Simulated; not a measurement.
The system is VSe2.

```
CELL_PARAMETERS angstrom
3.35500 0.00000 0.00000
-1.67750 2.90552 0.00000
0.00000 0.00000 6.13400
ATOMIC_POSITIONS crystal
Se 0.66667 0.33333 0.75000
Se 0.33333 0.66667 0.25000
V 0.00000 0.00000 0.00000
```

Program: an electronic-structure code. Alike in all runs: potentials or basis built-in PAW; spin collinear, ferromagnetic start; cell as given; k mesh 9 × 9 × 5; cutoff (eV) 420.

Problem. Order these runs on this cell by their pressure, lowest first.
A. level PBE+D3(BJ)+U; U V d U = 1 eV; smearing gaussian 0.01 eV; hubbard projectors ortho-atomic (the default); double counting fll (the default)
B. level PBEsol+D3(BJ); fixed moment (μB) 2; smearing gaussian 0.1 eV; points for each segment of the path 14
C. level RPBE; smearing gaussian 0.1 eV

Solution. B (-1.3 GPa), A (1.2 GPa), C (5.7 GPa).

Caveats: the PAW data sets come from PBE, with cores solved anew for the run's functional, which leaves a small shift of forces and pressure (some runs); the magnetic or orbital state may not be the lowest (some runs); this functional lacks dispersion, which binds the layers, so the pressure and a relaxed spacing across them are unreliable (some runs); the total moment is fixed, so each spin has its own Fermi level (some runs); the thresholds are loose for stress (some runs).

Time and hardware: 3 timed runs behind this (inputs of 3 atoms) needed 7.6 to 37 s of wall time each, on 2 threads of Arm Neoverse V2. For example: RPBE single point, 7.6 s; PBEsol+D3(BJ) band structure, 15 s. This isn't a like-for-like benchmark. The hosts were shared, so the times are rough. The program was a development build.
